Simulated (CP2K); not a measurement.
GeSe:

```xyz
8
Lattice="10.7900 0.0000 0.0000 0.0000 3.8200 0.0000 0.0000 0.0000 4.3800" Properties=species:S:1:pos:R:3 pbc="T T T"
Se    1.5969    0.9550    2.2031
Se    6.9919    0.9550    4.3669
Se    3.7981    2.8650    0.0131
Se    9.1931    2.8650    2.1769
Ge    9.4844    0.9550    0.4643
Ge    4.0894    0.9550    1.7257
Ge    6.7006    2.8650    2.6543
Ge    1.3056    2.8650    3.9157
```

Program: CP2K 2026.2. Alike in all runs: task atomic charges; potentials or basis POTENTIAL_UZH Se GTH-PBE-q6, Ge GTH-PBE-q4; DZVP-MOLOPT-PBE-GTH basis; no spin polarisation; cell as given; k mesh 2 × 5 × 5; smearing fermi-dirac 0.05 eV.

**Question.** Order these runs on this cell by their pressure, lowest first.
A. level SCAN
B. level HLE16
C. level BLYP
D. level PBEsol

**Answer.** B (-6.1 GPa), D (2.4 GPa), A (4.2 GPa), C (8.5 GPa).

Caveats: the potentials were made for another functional, which shifts forces and pressure; the basis of atomic orbitals isn't converged, which shifts pressures, moduli and gaps; the potentials were made for a functional far from this one (some runs).

Timing: 4 timed runs behind this (inputs of 8 atoms) needed 23 to 67 s of wall time each, on one thread of Arm Neoverse V2. Launch command: `OMP_NUM_THREADS=1 cp2k.psmp -i gese_charges.inp -o gese_charges.out`. The hosts were shared with other jobs.
